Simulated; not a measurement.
Crystal: MnS.

```
Mn S
1.0
     0.00000    2.60450    2.60450
     2.60450    0.00000    2.60450
     2.60450    2.60450    0.00000
Mn S
1 1
Cartesian
  0.0000 0.0000 0.0000
  2.6045 2.6045 2.6045
```

Base run:

- Program: an electronic-structure code
- Functional: PBE
- Potentials or basis: built-in PAW
- Cutoff: 420 eV (not typed: the program's choice for these potentials)
- k mesh: 7 × 7 × 7
- Occupations: fermi-dirac, width 0.05 eV
- Spin: collinear spin, ferromagnetic start
- Starting moments: [8.0, 0.0] μB
- Fixed moment: 8 μB

Its results: pressure 39.0 GPa; site moments Mn +4.90; S +1.50 μB.

Question: The run is repeated on the same cell with these changes: fixed moment from 8 μB to 2 μB; moments at the start from [8.0, 0.0] to [2.0, 0.0]. What comes out?

Answer: Pressure -19.5 GPa; site moments Mn +2.01; S -0.08 μB.

Caveats: the total moment is fixed, so each spin has its own Fermi level; a cell with one magnetic atom can't hold antiferromagnetic order, which such compounds often take; the thresholds are loose for stress; the pressure on the cell as given is tens of GPa (some runs).

Two timed runs behind this (PBE single point; inputs of 2 atoms) needed 1.1 s of wall time each, on 2 threads of Arm Neoverse V2. Launch command: `dft run input.yaml --threads 2 --pin off --max-ram 5632MiB --backend cpu --events-out ev --progress --plain --runs-dir out`. The hosts were shared, and the program was a development build.
